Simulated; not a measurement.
Sr on a La site in LaFeSi

All numbers are calculated (PBE, no spin polarisation, no spin-orbit coupling; PAW set soft_2, 420 eV, k-mesh 3×3×3), not measured.

The relaxed host crystal (no gap at this level of theory):

```xyz
6
Lattice="4.0929 0.0000 0.0000 0.0000 4.0929 0.0000 0.0000 0.0000 7.1967" Properties=species:S:1:pos:R:3 pbc="T T T"
Fe    0.0000    0.0000    0.0000
Fe    2.0464    2.0464    0.0000
La    2.0464    0.0000    4.9739
La    0.0000    2.0464    2.2227
Si    2.0464    0.0000    1.1089
Si    0.0000    2.0464    6.0878
```

Supercell of 24 atoms, rows of the matrix [[-2,0,0],[0,-2,0],[1,1,1]] times the cell vectors; Sr on a La site at (0.500, 0.000, 0.691) in fractions of the cell above. Atoms are relaxed at the host's cell, from a start shaken by 0.05 Å near the defect. The cell loses 1 of its 8 La, so this is a heavily doped crystal.

Task: How does the lattice relax around the defect?

Result: Distances from the Sr atom (Å), by shell of the perfect crystal:

```
shell  perfect crystal  relaxed, charge 0
 4 Fe             3.02               3.15
 4 Si             3.10               3.17
 1 Si             3.33               3.48
```

| charge | gap of the cell on the mesh (eV) |
| --- | --- |
| 0 | 0.00 |

Formation energy of the neutral defect: 0.95 eV, taking atoms from and to the elements' standard states (no corrections for gases), so it belongs to those chemical potentials alone.

Relaxed cell at charge 0:

```
LaFeSi Sr_La charge 0
1.0
    -8.1858    0.0000    0.0000
     0.0000   -8.1858    0.0000
     4.0929    4.0929    7.1967
Fe Sr La Si
8 1 7 8
Direct
  0.5010 0.5011 0.0014
  0.5026 0.0017 0.0025
  0.0016 0.5011 0.0014
  0.0011 0.0017 0.0025
  0.2512 0.2514 0.0013
  0.2513 0.7509 0.0015
  0.7519 0.2510 0.0026
  0.7519 0.7523 0.0025
  0.5852 0.8350 0.6692
  0.5983 0.3482 0.6954
  0.0983 0.8482 0.6955
  0.0970 0.3468 0.6928
  0.6562 0.4027 0.3079
  0.6562 0.9061 0.3079
  0.1528 0.4027 0.3079
  0.1529 0.9061 0.3080
  0.3289 0.5787 0.1567
  0.3284 0.0783 0.1557
  0.8284 0.5783 0.1557
  0.8267 0.0765 0.1523
  0.9247 0.6741 0.8478
  0.9246 0.1745 0.8478
  0.4243 0.6742 0.8478
  0.4243 0.1745 0.8478
```

Caveats: a metal with Cr, Mn, Fe, Co or Ni was run without spin, and may be magnetic; small supercell, so energies and levels can be off by tenths of an eV; one random start near the defect, so other minima are possible.

Wall time of the runs, where recorded: PBE single point (24 atoms), 5.3 s; PBE cell relaxation (2 runs, 6 atoms), 13 to 23 s each; PBE relaxation (24 atoms), 1.7 min. They ran on 8 threads of Arm Neoverse V2. Launch command: `dft run input.yaml --threads 8 --pin off --max-ram 14336MiB --backend cpu --events-out ev --progress --plain --runs-dir out`. The times give a sense of scale, and aren't a controlled comparison. The machines were shared with other jobs. The program was a development build.
